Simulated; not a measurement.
# CuTe: further runs on the relaxed cell

One table from this session's results is given with a row withheld; the runs are named, their logs left out.

Computed with an electronic-structure code (DFT PBEsol, scalar-relativistic, plane waves, PAW, unless a step's input says otherwise).

## Starting point

The structure is orthorhombic, space group Pmmn (No. 59). The conventional cell has a = 3.208 Å, b = 3.921 Å, c = 7.038 Å, α = 90.00°, β = 90.00°, γ = 90.00°. Around Cu (site symmetry mm2) lie 4 Te at 2.58 to 2.70 Å and 4 Cu at 2.58 Å. Te (site symmetry mm2) has 4 Cu at 2.58 to 2.70 Å in its first shell of neighbours.

Coordinates:

```cif
data_structure
_symmetry_space_group_name_H-M 'P 1'
_symmetry_Int_Tables_number 1
_cell_length_a 3.2077
_cell_length_b 3.9209
_cell_length_c 7.0383
_cell_angle_alpha 90.000
_cell_angle_beta 90.000
_cell_angle_gamma 90.000
_cell_volume 88.52
loop_
_atom_site_label
_atom_site_type_symbol
_atom_site_fract_x
_atom_site_fract_y
_atom_site_fract_z
_atom_site_occupancy
Cu1 Cu 0.00000 0.50000 0.46487 1
Cu2 Cu 0.50000 0.00000 0.53513 1
Te1 Te 0.00000 0.00000 0.22730 1
Te2 Te 0.50000 0.50000 0.77270 1
```

This cell was relaxed beforehand with the same method: volume 22.13 Å³/atom, gap on the mesh none (metal).

Set-up of the first run:

input.yaml

```yaml
crystal:
  lattice:
    - [3.1752555653, 0.0, 0.0]
    - [0.0, 3.8813064464, 0.0]
    - [0.0, 0.0, 6.9672276234]
  atoms:
    - { symbol: Cu, position: [0.0, 0.5, 0.4648711281] }
    - { symbol: Cu, position: [0.5, 0.0, 0.5351288719] }
    - { symbol: Te, position: [0.0, 0.0, 0.227298277] }
    - { symbol: Te, position: [0.5, 0.5, 0.772701723] }
basis:
  ecutwfc: 420
kpoints:
  mp_grid: { grid: [14, 10, 6] }
hamiltonian:
  xc: pbesol
scf:
  occupations: { method: gaussian, width: 0.1 }
output:
  forces: true
  stress: true
  eigenvalues: true
relax:
  adjacent_minimum: "off"
  f_tol: 0.01
  max_steps: 30
  cell: { stress_tol: 0.1, fix: [volume] }
```

On the command line:

```bash
$ dft run input.yaml --threads 1 --pin off --max-ram 2560MiB --backend cpu --events-out ev --progress --plain --runs-dir out
```

Steps of the session up to this table: The cell scaled to 0.97 of its volume; Point at V/V0 = 1.03; The cell scaled to 0.94 of its volume; Volume × 1.06.

One of the session's tables, all rows but one given; the rest of the session is left out.

It belongs to the step «Fit of the equation of state». 

```
volume (Å³/atom)  energy above the lowest point (meV/atom)  pressure (GPa)
          20.802                                       6.0            1.71
          21.466                                       1.4            0.69
          22.130                                       0.0            0.01
          22.794                                         ?               ?
          23.458                                       3.2           -0.72
```

**Question.** Estimate the row for volume (Å³/atom) = 22.794.

Worked estimate for «energy above the lowest point (meV/atom)». A straight line through the neighbours (22.130, 0.0) and (23.458, 3.2) gives 0.0 + (3.2 − 0.0) × (22.794 − 22.130) / (23.458 − 22.130) = 1.6; a parabola fitted to 3 rows on both sides gives 0.6.

**Answer.** energy above the lowest point (meV/atom): 0.8; pressure (GPa): -0.45. In «energy above the lowest point (meV/atom)» the line misses by +0.8 and the parabola by -0.2.

To keep in mind: Layers here are held mostly by dispersion, which this level lacks, so their spacing and the stiffness across them are unreliable there.

Wall time of the runs with 4 atoms in the input, where recorded: PBEsol fixed-volume relaxation (4 runs), 3.9 to 5 min each; PBEsol cell relaxation, 6.6 min. They ran on one thread of Arm Neoverse V1. The times give a sense of scale, and aren't a controlled comparison. The hosts were shared, and the program was a development build.
